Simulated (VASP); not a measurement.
# NbRu (Pm-3m) in VASP: notebook, part 3 of 3

VASP 6.6.1. The steps go on from the part before.

### 5 Optical spectrum, PBE+D4+U, spin-orbit coupling, no magnetisation

INCAR

```
PREC = Accurate
ENCUT = 500
EDIFF = 1E-6
ISMEAR = 1
SIGMA = 0.1
LREAL = False
LASPH = True
NELM = 80
ALGO = Fast
ISIF = 2
LWAVE = False
LCHARG = False
LNONCOLLINEAR = True
MAGMOM = 0 0 0 0 0 0
LORBIT = 11
LSORBIT = True
GGA_COMPAT = False
LMAXMIX = 4
LDAU = True
LDAUTYPE = 1
LDAUL = 2 2
LDAUU = 3.5 3
LDAUJ = 0.9 0.9
LDAUPRINT = 1
GGA = PE
IVDW = 13
LOPTICS = True
NBANDS = 115
NEDOS = 1000
CSHIFT = 0.1
```

KPOINTS

```
Automatic mesh
0
Gamma
  6 6 6
```

POSCAR

```
NbRu
3.184
    1.000000000000      0.000000000000      0.000000000000
    0.000000000000      1.000000000000      0.000000000000
    0.000000000000      0.000000000000      1.000000000000
Ru Nb
1 1
Direct
    0.5000000000      0.5000000000      0.5000000000
    0.0000000000      0.0000000000      0.0000000000
```

Potentials or basis: VASP PAW PBE potentials, release 64 (Ru, Nb_pv).

Launch:

```
$ cat potpaw_PBE.64/Ru/POTCAR potpaw_PBE.64/Nb_pv/POTCAR > POTCAR
$ mpirun -np 1 vasp_ncl > vasp.out
```

OUTCAR:

```text
PREC = Accurate
   ENCUT = 500
   EDIFF = 1E-6
   ISMEAR = 1
   LREAL = False
   LASPH = True
   NELM = 80
   ISIF = 2
   LNONCOLLINEAR = True
   LORBIT = 11
   LSORBIT = True
   GGA = PE
   IVDW = 13

 ion  position               nearest neighbor table
   1  0.500  0.500  0.500-   2 2.76   2 2.76   2 2.76   2 2.76   2 2.76   2 2.76   2 2.76   2 2.76

   2  0.000  0.000  0.000-   1 2.76   1 2.76   1 2.76   1 2.76   1 2.76   1 2.76   1 2.76   1 2.76

  LATTYP: Found a simple cubic cell.
 ALAT       =     3.1840000000

  Lattice vectors:

 A1 = (   3.1840000000,   0.0000000000,   0.0000000000)
 A2 = (   0.0000000000,   3.1840000000,   0.0000000000)
 A3 = (   0.0000000000,   0.0000000000,   3.1840000000)

Analysis of symmetry for initial positions (statically):
=====================================================================
 Subroutine PRICEL returns:
 Original cell was already a primitive cell.

 Routine SETGRP: Setting up the symmetry group for a
 simple cubic supercell.
[... 1443 lines left out ...]
 l=   3
     0.0000000     0.0000000     0.0000000     0.0000000     0.0000000     0.0000000     0.0000000
     0.0000000     0.0000000     0.0000000     0.0000000     0.0000000     0.0000000     0.0000000
     0.0000000     0.0000000     0.0000000     0.0000000     0.0000000     0.0000000     0.0000000
     0.0000000     0.0000000     0.0000000     0.0000000     0.0000000     0.0000000     0.0000000
     0.0000000     0.0000000     0.0000000     0.0000000     0.0000000     0.0000000     0.0000000
     0.0000000     0.0000000     0.0000000     0.0000000     0.0000000     0.0000000     0.0000000
     0.0000000     0.0000000     0.0000000     0.0000000     0.0000000     0.0000000     0.0000000

 Ion:    2  E_soc:     -0.1158995
 l=   1
     0.0000000    -0.0161073    -0.0161073
    -0.0161073     0.0000000    -0.0161073
    -0.0161073    -0.0161073     0.0000000
 l=   2
     0.0000000    -0.0007417     0.0000000    -0.0007417    -0.0024676
    -0.0007417     0.0000000    -0.0018507    -0.0007417    -0.0006169
     0.0000000    -0.0018507     0.0000000    -0.0018507     0.0000000
    -0.0007417    -0.0007417    -0.0018507     0.0000000    -0.0006169
    -0.0024676    -0.0006169     0.0000000    -0.0006169     0.0000000
 l=   3
     0.0000000     0.0000000     0.0000000     0.0000000     0.0000000     0.0000000     0.0000000
     0.0000000     0.0000000     0.0000000     0.0000000     0.0000000     0.0000000     0.0000000
     0.0000000     0.0000000     0.0000000     0.0000000     0.0000000     0.0000000     0.0000000
     0.0000000     0.0000000     0.0000000     0.0000000     0.0000000     0.0000000     0.0000000
     0.0000000     0.0000000     0.0000000     0.0000000     0.0000000     0.0000000     0.0000000
     0.0000000     0.0000000     0.0000000     0.0000000     0.0000000     0.0000000     0.0000000
     0.0000000     0.0000000     0.0000000     0.0000000     0.0000000     0.0000000     0.0000000

 total charge

# of ion       s       p       d       tot
------------------------------------------
    1        0.607   0.672   6.796   8.075
    2        0.432   6.403   2.612   9.448
--------------------------------------------------
tot          1.039   7.075   9.408  17.523

 magnetization (x)

# of ion       s       p       d       tot
------------------------------------------
    1       -0.000  -0.000   0.000  -0.000
    2        0.000  -0.000  -0.000  -0.000
--------------------------------------------------
tot          0.000  -0.000  -0.000  -0.000

 magnetization (y)

# of ion       s       p       d       tot
------------------------------------------
    1       -0.000   0.000   0.000   0.000
    2        0.000   0.000  -0.000  -0.000
--------------------------------------------------
tot          0.000   0.000  -0.000  -0.000

 magnetization (z)

# of ion       s       p       d       tot
------------------------------------------
    1        0.000   0.000   0.000   0.000
    2       -0.000  -0.000  -0.000  -0.000
--------------------------------------------------
tot         -0.000   0.000  -0.000   0.000
```

OSZICAR:

```text
N       E                     dE             d eps       ncg     rms          rms(c)
DAV:   1     0.187173701214E+03    0.18717E+03   -0.44830E+03  4608   0.333E+02
DAV:   2     0.441106812132E-01   -0.18713E+03   -0.16354E+03  4851   0.135E+02
DAV:   3    -0.160555246750E+02   -0.16100E+02   -0.15335E+02  6112   0.442E+01
DAV:   4    -0.162705936968E+02   -0.21507E+00   -0.21433E+00  7176   0.520E+00
DAV:   5    -0.162715122357E+02   -0.91854E-03   -0.91840E-03  6128   0.289E-01    0.156E+01
RMM:   6    -0.156041167724E+02    0.66740E+00   -0.12864E-01  6717   0.163E+00    0.944E+00
RMM:   7    -0.151282987962E+02    0.47582E+00   -0.83322E-02  7297   0.850E-01    0.451E+00
RMM:   8    -0.148581092805E+02    0.27019E+00   -0.35225E-02  7554   0.754E-01    0.114E+00
RMM:   9    -0.148592929558E+02   -0.11837E-02   -0.86504E-03  7503   0.248E-01    0.649E-01
RMM:  10    -0.148617848831E+02   -0.24919E-02   -0.22252E-03  7465   0.144E-01    0.182E-01
RMM:  11    -0.148625795062E+02   -0.79462E-03   -0.48193E-04  7708   0.675E-02    0.117E-01
RMM:  12    -0.148628334684E+02   -0.25396E-03   -0.75043E-05  7625   0.291E-02    0.642E-02
RMM:  13    -0.148629250193E+02   -0.91551E-04   -0.52692E-05  7418   0.284E-02    0.236E-02
RMM:  14    -0.148629302636E+02   -0.52443E-05   -0.14341E-05  7181   0.130E-02    0.139E-02
RMM:  15    -0.148629340707E+02   -0.38071E-05   -0.22660E-06  6864   0.800E-03    0.644E-03
RMM:  16    -0.148629341165E+02   -0.45804E-07   -0.10624E-06  6349   0.349E-03
   1 F= -.15676466E+02 E0= -.15675977E+02  d E =-.146762E-02  mag=     0.0000    -0.0000     0.0000
 imaginary and real dielectric function
```

stdout:

```text
POSCAR found type information on POSCAR RuNb
 POSCAR found :  2 types and       2 ions
 scaLAPACK will be used
 LDA part: xc-table for (Slater+PW92), standard interpolation
 POSCAR, INCAR and KPOINTS ok, starting setup
 FFT: planning ... GRIDC
 FFT: planning ... GRID_SOFT
 FFT: planning ... GRID
 WAVECAR not read
 entering main loop
 optical routines
 imaginary and real dielectric function
 recalculating local potential from charge density
 direction            1
 direction            2
 direction            3
```

Results:

* Free energy: -15.6765 eV
* Pressure: -3.8 GPa
* Valence electrons inside the program's atomic spheres: Ru 8.07; Nb 9.45
* Dispersion energy per atom: -0.407 eV

Dielectric function (mean over the directions given):
```csv
energy (eV),real part,imaginary part
0.34,85.03,-9.98
0.80,9.24,-3.75
1.26,21.54,42.53
1.84,21.32,24.67
2.30,19.76,20.35
2.76,13.50,26.52
3.33,4.96,17.29
3.79,-0.67,20.31
4.36,-4.21,8.07
4.82,-5.04,16.09
5.28,-11.35,8.38
5.86,-8.63,8.01
6.32,-6.77,3.85
6.89,-6.87,5.30
7.35,-4.40,2.94
7.81,-3.69,1.49
8.38,-2.01,1.01
8.84,-1.29,3.03
9.30,-1.34,0.61
9.88,0.36,0.79
10.33,-1.42,5.28
10.91,0.15,0.10
11.37,0.19,2.26
11.83,2.86,0.20
12.40,-1.19,3.74
12.86,-0.96,3.60
13.44,-0.11,0.63
13.89,-0.14,1.41
14.35,0.36,0.20
14.93,-0.27,2.77
15.39,0.65,1.81
15.85,0.00,3.37
16.42,0.52,0.85
16.88,-0.28,2.82
17.45,0.59,1.91
17.91,0.39,2.25
18.37,0.21,2.35
18.95,-0.61,1.06
19.41,-0.21,1.58
19.98,-0.37,1.81
```

Caveat: spectra need much finer meshes, so this one isn't converged; independent-particle spectra lack excitons; the U is typed as a test and isn't derived for this compound.
